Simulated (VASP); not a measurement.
**PNO under changes of volume**

One of the cells (12.778 Å³/atom); the others are scaled copies at fixed shape and fractional positions:

```
P O N
1.0
     3.29971   -3.30788    0.00000
     3.29971    3.30788    0.00000
    -3.04861    0.00000    3.51197
P O N
2 2 2
Direct
  0.26959 0.98969 0.49983
  0.98969 0.26959 0.99983
  0.11691 0.99922 0.74980
  0.99922 0.11691 0.24980
  0.25714 0.61746 0.25037
  0.61746 0.25714 0.75037
```

The cell comes from a database or a generator and needn't be the stable form of this composition.

| Item | Value |
| --- | --- |
| Program | VASP 6.6.1 |
| Functional | PBE |
| Potentials or basis | VASP PAW PBE potentials, release 64 (P, O, N) |
| Cutoff | 520 eV |
| k mesh | 7 × 7 × 8 |
| Occupations | fermi-dirac, width 0.05 eV |
| Spin | no spin polarisation |

```tsv
volume (Å³/atom)	energy over the lowest point (meV/atom)	pressure (GPa)	gap on the mesh (eV)	largest force (eV/Å)
11.776	74.49	21.8	5.39	1.484
12.026	44.52	16.2	5.32	1.086
12.277	?	?	?	?
12.778	1.32	2.5	5.14	0.170
13.028	0.00	-1.2	5.07	0.216
13.279	4.15	-4.5	5.01	0.443
```

Task: What does the run at 12.277 Å³/atom give?

Result: Energy over the lowest point 22.87 meV/atom; pressure 11.1 GPa; gap on the mesh 5.26 eV; largest force 0.722 eV/Å.

Worked out: A Birch-Murnaghan fit of order 3 (a polynomial in V^(-2/3)) to the other rows has its minimum at 12.96 Å³/atom with B0 = V·E''(V) = 186 GPa and B' = 4.5 at fixed shape and positions, which overstates the stiffness. It gives 22.82 meV/atom at 12.277 Å³/atom, against the run's 22.87, and -dE/dV = 11.4 GPa, against 11.1. A straight line through the other rows of the gap, of slope -3.14 eV per unit of ln V, gives 5.26 eV, against the run's 5.26.

Energies are extrapolated to zero smearing.

Caveats: an odd mesh through Γ misses points on the zone boundary, where band edges often lie; forces of over 1 eV/Å show positions far from the minimum, so gaps and moduli don't describe the material at rest (some runs).

Time and hardware: 6 timed runs behind this (PBE equation of state; inputs of 6 atoms) took 3.2 to 4.8 min of wall time each (median 3.9 min), on one MPI rank of AMD EPYC 7R13 (Zen 3). Launch command: `mpirun -np 1 vasp_std > vasp.out`. The hosts were shared with other jobs, which can slow a run.
